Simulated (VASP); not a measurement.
Zn2SeS, 16 atoms in the cell. It takes space group P-4m2 (No. 115, tetragonal). Conventional cell: a = 3.950 Å, b = 3.950 Å, c = 5.587 Å, α = 90.00°, β = 90.00°, γ = 90.00°. Zn (site symmetry 2mm) has 2 S at 2.38 Å and 2 Se at 2.46 Å as nearest neighbours. Se (site symmetry -4m2) is surrounded by 4 Zn at 2.46 Å. S (site symmetry -4m2) has 4 Zn at 2.38 Å as nearest neighbours. The cell comes from a database or a generator and needn't be the stable form of this composition. The cell isn't the ideal one: the perfect crystal in a cell of 16 atoms.

- Program: VASP 6.6.1
- Task: single point
- Functional: PBE
- Potentials or basis: VASP PAW PBE potentials, release 64 (Zn, Se, S)
- Cutoff: 520 eV
- k mesh: 4 × 4 × 4
- Occupations: gaussian, width 0.01 eV
- Spin: no spin polarisation
- Dipole correction: no
- Further INCAR settings: LREAL = Auto; ALGO = Fast; EDIFF = 1e-06; NBANDS = 86

Potentials or basis: VASP PAW PBE potentials, release 64 (Zn, Se, S).

Run with:

```bash
$ cat potpaw_PBE.64/Zn/POTCAR potpaw_PBE.64/Se/POTCAR potpaw_PBE.64/S/POTCAR > POTCAR
$ mpirun -np 1 vasp_std > vasp.out
```

Hardware: 1 thread of Intel(R) Xeon(R) Platinum 8488C (Sapphire Rapids), with other jobs on the host.

Q: How long does it take, and how much memory?

A: Run time: 6.4 min on 1 thread of Intel(R) Xeon(R) Platinum 8488C (Sapphire Rapids), on a shared host, peak memory 0.63 GiB. Counts: scf iterations 17, k points 13.
